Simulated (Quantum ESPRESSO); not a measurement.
LiPd: equation of state with PBE

The system is LiPd.

```
CELL_PARAMETERS angstrom
2.76730 0.00000 0.00000
-1.38365 2.39655 0.00000
0.00000 0.00000 4.13060
ATOMIC_POSITIONS crystal
Pd 0.33333 0.66667 0.50000
Li 0.00000 0.00000 0.00000
```

| Item | Value |
| --- | --- |
| Program | Quantum ESPRESSO 7.5 |
| Task | equation of state |
| Functional | PBE |
| Potentials or basis | SSSP 1.3 efficiency PBE |
| Cutoff | 816 eV |
| Density cutoff | 5987 eV |
| k mesh | 11 × 11 × 7 |
| Occupations | fermi-dirac, width 0.05 eV |
| Spin | no spin polarisation |
| Mixing beta | 0.5 |
| Most SCF iterations | 120 |
| SCF threshold | 4e-10 Ry |

The equilibrium volume is 14.11 Å³/atom. The bulk modulus at fixed shape and positions is 82 GPa and the pressure derivative of the bulk modulus is 4.9.

Energy against volume, from the lowest point:
```
volume (Å³/atom)  energy (meV/atom)
          12.875              32.58
          13.149              18.74
          13.423               8.99
          13.697               2.88
          13.971               0.00
          14.245               0.01
          14.519               2.59
```

All runs of the series together: 2.4 min on 1 thread of Arm Neoverse V1, with other jobs on the host.

Caveat: the cell was scaled at fixed shape and fractional positions, which overstates the stiffness of a crystal with free parameters, most of all of layers and chains.
